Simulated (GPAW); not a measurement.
Runs of GPAW 26.7.0 on ZrC. Symmetry: Fm-3m, No. 225, cubic system. Conventional cell: a = 4.730 Å, b = 4.730 Å, c = 4.730 Å, α = 90.00°, β = 90.00°, γ = 90.00°. Around Zr (site symmetry m-3m) lie 6 C at 2.37 Å. Around C (site symmetry m-3m) lie 6 Zr at 2.37 Å. 

```csv
task,level,cell,optimizer,fmax,max steps,convergence,target pressure,gap on the mesh (eV),pressure (GPa),relaxed volume (Å³/atom)
single point,PBEsol,"atoms moved at random, drawn with an rms of 0.05 Å",-,-,-,-,-,none,-9.1,-
single point,PBEsol,as given,-,-,-,-,-,none,(b),-
relaxation of cell and atoms,PBEsol+D3,relaxed,BFGS,0.02 eV/Å,60,density=1e-05 forces=0.0001,-,none,0.0,12.49
relaxation of cell and atoms,PBEsol+D3(BJ),relaxed,BFGS,0.02 eV/Å,60,density=1e-05 forces=0.0001,-,none,0.0,(a)
relaxation of cell and atoms,PBEsol,relaxed to 2 GPa,BFGS,0.02 eV/Å,60,density=1e-05 forces=0.0001,2 GPa,none,2.0,-
relaxation of cell and atoms,PBEsol,relaxed to 10 GPa,BFGS,0.02 eV/Å,60,density=1e-05 forces=0.0001,10 GPa,none,10.0,-
relaxation of cell and atoms,PBEsol+D4,relaxed,BFGS,0.02 eV/Å,60,density=1e-05 forces=0.0001,-,none,0.0,12.57
relaxation of cell and atoms,PBEsol,relaxed to 20 GPa,BFGS,0.02 eV/Å,60,density=1e-05 forces=0.0001,20 GPa,none,19.9,-
relaxation of cell and atoms,PBEsol+D3(BJ)+ATM,relaxed,BFGS,0.02 eV/Å,60,density=1e-05 forces=0.0001,-,none,0.0,12.44
relaxation of cell and atoms,PBEsol,relaxed to 30 GPa,BFGS,0.02 eV/Å,60,density=1e-05 forces=0.0001,30 GPa,none,29.8,-
relaxation of cell and atoms,PBEsol,relaxed to 5 GPa,BFGS,0.02 eV/Å,60,density=1e-05 forces=0.0001,5 GPa,none,5.0,-
relaxation of cell and atoms,PBEsol,relaxed,BFGS,0.02 eV/Å,60,density=1e-05 forces=0.0001,-,none,0.0,12.67
```

Alike in all rows: potentials or basis PAW data sets generated in the run's folder for this functional, pw; no spin polarisation; k mesh 10 × 10 × 10; cutoff (eV) 800; smearing fermi-dirac 0.05 eV.

Q: Fill in the values left out.

A: (a) 12.40; (b) -9.3.

Caveats: the real-space grid changes only in steps as the cell moves (some runs); pairwise dispersion overbinds metals, which lowers pressure and volume (some runs).

A k mesh can miss the band edges, and the runs leave out spin-orbit coupling on Zr.

A gap of «none» marks a metal or a gap under the smearing width.

Time and hardware: 12 timed runs behind this (inputs of 2 atoms) took 21 s to 3.4 min of wall time each (median 48 s), on one thread of Intel Xeon 6975P-C (Granite Rapids) or Intel Xeon Platinum 8488C (Sapphire Rapids). Among them: PBEsol cell relaxation (6 runs), 46 to 48 s each; PBEsol+D3 cell relaxation, 89 s; PBEsol single point (2 runs), 21 s to 3 min each; PBEsol+D3(BJ) cell relaxation, 1.9 min; PBEsol+D4 cell relaxation, 3.4 min. This isn't a like-for-like benchmark. The hosts were shared, so the times are rough.
